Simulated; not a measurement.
Li₇NbO₆: do the settings matter for the field gradients?

Cell: a computed structure from the Materials Project (it need not be an observed phase).

Space group R3:H (No. 146); a = 5.6103, c = 14.7742 Å, γ = 120.00°.

```
site  Wyckoff  site symmetry       x       y       z
 Li1       9b              1  0.6762  0.7220  0.4476
 Li2       9b              1  0.9372  0.6206  0.5521
 Li4       3a             3.  0.0000  0.0000  0.6546
  Nb       3a             3.  0.0000  0.0000  0.0002
  O9       9b              1  0.6460  0.7005  0.5848
 O10       9b              1  0.9615  0.6189  0.4142
```

One atom of each set is listed; the run and its k-mesh use a cell of 14 atoms with edges of 5.89, 5.89, 5.89 Å.

Reference run. Level of theory: DFT, PBE, plane waves and PAW (field gradients read without the response of the frozen cores, which leaves them typically 4 to 6 % off), scalar-relativistic, 420 eV cutoff, Γ-centred 5×5×5 k-points, Fermi–Dirac smearing 0.02 eV.

(1) The input is changed as follows: `crystal.lattice`: [[2.8051687724, 1.6195649459, 4.9247496334], [-2.8051687724, 1.6195649459, 4.9247496334], [0.0, -3.2391298917, 4.9247496334]] → [[1.96361814, 1.13369546, 3.44732474], [-1.96361814, 1.13369546, 3.44732474], [0.0, -2.26739092, 3.44732474]]; `scf.max_iter`: not typed → 80. What happens to V_zz (10²¹ V/m²) and η?

Answers

(1) 

| site | V_zz reference | η reference | V_zz changed | η changed |
| --- | --- | --- | --- | --- |
| Li1 | -0.15 | 0.84 | 0.43 | 0.30 |
| Li2 | -0.18 | 0.12 | 0.57 | 0.02 |
| Li4 | 0.096 | 0.00 | -0.20 | 0.00 |
| Nb | -1.97 | 0.00 | -14.84 | 0.00 |
| O9 | -1.42 | 0.56 | -6.56 | 0.38 |
| O10 | 0.88 | 0.88 | -7.48 | 0.13 |

The largest change of V_zz along a kept axis is on Nb, from -1.97 to -14.84. V_zz changes sign on Li4 (same axis). On O9, O10, Li2, Li1 the largest principal value lies along another axis in the second run, so the two V_zz can't be compared directly. At these positions the changed run has forces up to 44.5 eV/Å, so its atoms aren't at their own equilibrium. Its pressure is 1033 GPa, against -3 GPa in the reference run. SCF iterations: 8 and 9. The changed input holds a lattice far too small, so its numbers aren't properties of the crystal.

On the reference run: The largest force is 0.3 eV/Å, so the atoms aren't at the calculated equilibrium and relaxing them would move these values. Without spin–orbit coupling (the program notes it for Nb) the gradients can shift by some per cent, and by up to a factor of two, as the program warns.

Time and hardware: of two timed runs behind this (inputs of 14 atoms), the shorter took 9.6 s of wall time and the longer 18 s, on one thread of Intel Xeon Platinum 8259CL (Skylake/Cascade Lake). Launch command: `dft run input.yaml --threads 1 --pin off --max-ram 3072MiB --backend cpu --events-out ev --progress --plain --runs-dir out`. The hosts were shared with other jobs. The program was a development build.
